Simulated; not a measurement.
Runs of the program on SnS. It takes space group Cmcm (No. 63, orthorhombic). Conventional cell: a = 4.148 Å, b = 11.480 Å, c = 4.177 Å, α = 90.00°, β = 90.00°, γ = 90.00°. Around Sn (site symmetry m2m) lie 5 S at 2.63 to 2.96 Å. S (site symmetry m2m) has 5 Sn at 2.63 to 2.96 Å as nearest neighbours. Measurements of this composition are mostly on another form, of space group No. 62.

```tsv
task	level	spin	cutoff (eV)	points for each segment of the path	gap on the mesh (eV)	pressure (GPa)	largest force (eV/Å)
single point	PBE	off	250	-	0.88	-1.4	0.38
band structure	r2SCAN	SOC, no magnetisation	500	14	0.99	-2.7	(b)
band structure	BLYP	off	420	14	0.99	2.8	(a)
band structure	SVWN5	off	420	14	0.81	-5.8	(c)
```

Alike in all rows: potentials or basis built-in PAW; cell as given; k mesh 7 × 7 × 7; smearing fermi-dirac 0.05 eV.

Fill in the values left out.

(a) 0.37; (b) 0.62; (c) 0.57.

Caveats: the cell was measured hot, at 905 K; spin-orbit coupling is left out, which moves the levels of the heavy elements (some runs); the k mesh misses the band edges, so the gap on the mesh is wider than the one along the path (some runs); the PAW data sets come from PBE, with cores solved anew for the run's functional, which leaves a small shift of forces and pressure (some runs); odd divisions of the mesh miss points on the zone boundary, where band edges often lie, so the gap on the mesh can be too wide (some runs); the pressure holds a Pulay correction of +14.1 GPa for the finite cutoff (some runs); the cutoff lies under the one recommended for these potentials (some runs).

A k mesh can miss the band edges, and rows without SOC leave out spin-orbit coupling on Sn.

Wall time of the runs with 4 atoms in the input: PBE single point, 2.1 s; BLYP band structure, 10 s; SVWN5 band structure, 14 s; r2SCAN band structure with spin-orbit coupling, 2.6 min. They ran on 2 threads of Arm Neoverse V2. Launch command: `dft run input.yaml --threads 2 --pin off --max-ram 5120MiB --backend cpu --events-out ev --progress --plain --runs-dir out`. This isn't a like-for-like benchmark. The hosts were shared, so the times are rough. The program was a development build.
